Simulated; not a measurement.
The system is Bi.

```
Bi
1.0
    -1.98143    1.98143    1.98143
     1.98143   -1.98143    1.98143
     1.98143    1.98143   -1.98143
Bi
1
Cartesian
  0.0000 0.0000 0.0000
```

This isn't the form of Bi at room conditions, which is rhombohedral.

Base run:

* Program: an electronic-structure code
* Functional: LDA
* Potentials or basis: all-electron LAPW, scalar-relativistic
* Cutoff: 160 eV
* Density cutoff: 638 eV
* Basis error allowed: 0.001 eV/atom
* k mesh: 9 × 9 × 9
* Occupations: fermi-dirac, width 0.05 eV
* Spin: no spin polarisation

Its results: pressure -3.3 GPa.

Q: After a change of settings the same cell gave: pressure 0.1 GPa. Which change was it?
A. functional from LDA to PBEsol; k mesh from 9 × 9 × 9 to 7 × 7 × 7
B. occupations from fermi-dirac, width 0.05 eV to gaussian, width 0.05 eV
C. functional from LDA to r2SCAN
D. functional from LDA to PBEsol

A: C.

Not every run made on this cell is shown here.

Time and hardware: 9 timed runs behind this took 3.6 to 16 s of wall time each (median 5.3 s), on one thread of Arm Neoverse V1 or Intel Xeon at 2.5 GHz (Skylake/Cascade Lake). The hosts were shared, and the program was a development build.
